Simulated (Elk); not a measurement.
**Core levels of CrB2**

```
Cr B
1.0
     2.95929    0.00000    0.00000
    -1.47964    2.56282    0.00000
     0.00000    0.00000    3.03187
Cr B
1 2
Direct
  0.00000 0.00000 0.00000
  0.66667 0.33333 0.50000
  0.33333 0.66667 0.50000
```

Atom numbers follow the list: Cr1, B2, B3.

The cell is the one relaxed in the Materials Project (mp-374), not relaxed further here; entries there can be hypothetical.

Runs of this kind can end on a higher state of the open shell or of the magnetic order, so this needn't be the ground state of the method.

Computed with DFT, PBE, all-electron APW+lo, Dirac cores, scalar-relativistic bands (Elk 11.2.3 with local patches).

Numerical set-up: a Γ-centred 11×11×10 k mesh, Fermi–Dirac smearing of 0.0272 eV, R·Kmax = 8 on the mean sphere radius, lmax = 10, spin-polarised from start moments Cr1 up, ending with a cell moment of 0.95 μB; no run of a second program bears this one out, and levels, gaps and moments can depend on Elk's basis and start.

Levels are Kohn–Sham eigenvalues in eV below the Fermi level. Cores are solved by the Dirac equation on point nuclei, without Breit or QED terms; the bands are scalar-relativistic. These are initial-state values: measured binding energies are usually larger (except deep s levels of the heaviest atoms), while splittings and shifts carry over better.

Cr1 (sphere radius 1.96 bohr, 21.79 e inside): 1s 5877.9, 2s 665.66, 2p1/2 564.94, 2p3/2 556.29
B2 (sphere radius 1.47 bohr, 3.34 e inside): 1s 173.63

Timing: the Elk run behind this (3 atoms in its input) took 5.7 min on one thread (processor not recorded).
